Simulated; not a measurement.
**Spin spirals in LiTiTe2 (P-3m1)**

The geometry is a structure from the Materials Project, held fixed and not relaxed.

Functional, mesh and filling: PBE, 9×9×8 k mesh, Fermi–Dirac smearing of 0.05 eV. PAW means the program on its default frozen-core files. Site moments are integrated in spheres about the atoms.

The first input and its command:

```yaml
crystal:
  lattice:
    - [4.0021455302, 0.0, 0.0]
    - [-2.0010727651, 3.4659596988, 0.0]
    - [0.0, 0.0, 6.87854798]
  atoms:
    - { symbol: Li, position: [0.0, 0.0, 0.5] }
    - { symbol: Ti, position: [0.0, 0.0, 0.0], spin: 0.8, spin_axis: [1.0, 0.0, 0.0] }
    - { symbol: Te, position: [0.3333333333, 0.6666666667, 0.23863635] }
    - { symbol: Te, position: [0.6666666667, 0.3333333333, 0.76136365] }
magnetization:
  noncollinear: true
  spin_spiral: { q: [0.0, 0.0, 0.0] }
kpoints:
  mp_grid: { grid: [9, 9, 8] }
scf:
  occupations: { method: fermi_dirac, width: 0.05 }
  lower_state_search: "off"
hamiltonian:
  xc: pbe
  pseudopotentials: { kind: paw }
output:
  eigenvalues: false
```

Command: `dft run input.yaml --threads 2 --pin off --max-ram 6144MiB --backend cpu --events-out ev --progress --plain --runs-dir out`

The input for «spiral at 0.5 of the way from Γ to A» by PAW differs from it in these lines, output keys apart:

```diff
-  spin_spiral: { q: [0.0, 0.0, 0.0] }
+  spin_spiral: { q: [0.0, 0.0, 0.25] }
```

Flat spirals without spin–orbit coupling: moments start in the xy plane and turn about z by q·R from cell to cell, and their directions inside a cell are free. q runs from Γ to A = (0.000, 0.000, 0.500) in reciprocal cell vectors. Energies count from each method's run at q = 0. Each q is a vector of the k mesh, and the mesh is shifted by q/2 where needed, so that both spin components are sampled on the same points as at q = 0. In the program a GGA is taken by the program's default for non-collinear spins.

| fraction of Γ–A | q (1/Å) | ΔF PAW (meV/cell) | largest moment, PAW (μB) |
| --- | --- | --- | --- |
| 0.000 | 0.000 | 0.0 | 0.78 |
| 0.250 | 0.114 | ? | 0.78 |
| 0.500 | 0.228 | +1.5 | 0.77 |
| 0.750 | 0.343 | +2.6 | 0.77 |
| 1.000 | 0.457 | ? | 0.77 |

Q: Give the missing entry: row "0.250", column "ΔF PAW (meV/cell)".

A: +0.5.

Q: Give the missing entry: row "1.000", column "ΔF PAW (meV/cell)".

A: +3.0.

q = 0 is the lowest point, but the next lies within 4.0 meV per cell, which this mesh may not resolve.

Q: A further pair of PAW runs: spiral at 0.75 of the way from Γ to A, locally collinear functional, against the same at q = 0. What is the energy difference?

A: +2.6 meV/cell, with a largest moment of 0.77 μB.

The runs typed with the search for lower states off end where their start leads. Spin–orbit coupling is left out although heavy atoms are present. A run ended with its magnetisation residual over the threshold. These are results for the start and cell typed. The real compound can order otherwise, in a larger cell, or not at all, since semilocal functionals at zero temperature often overstate magnetism.

Cost: 7 timed runs behind this (inputs of 4 atoms) took 44 s to 4.5 min of wall time each (median 56 s), on 2 threads of Intel Xeon Platinum 8488C (Sapphire Rapids). The hosts were shared, and the program was a development build.
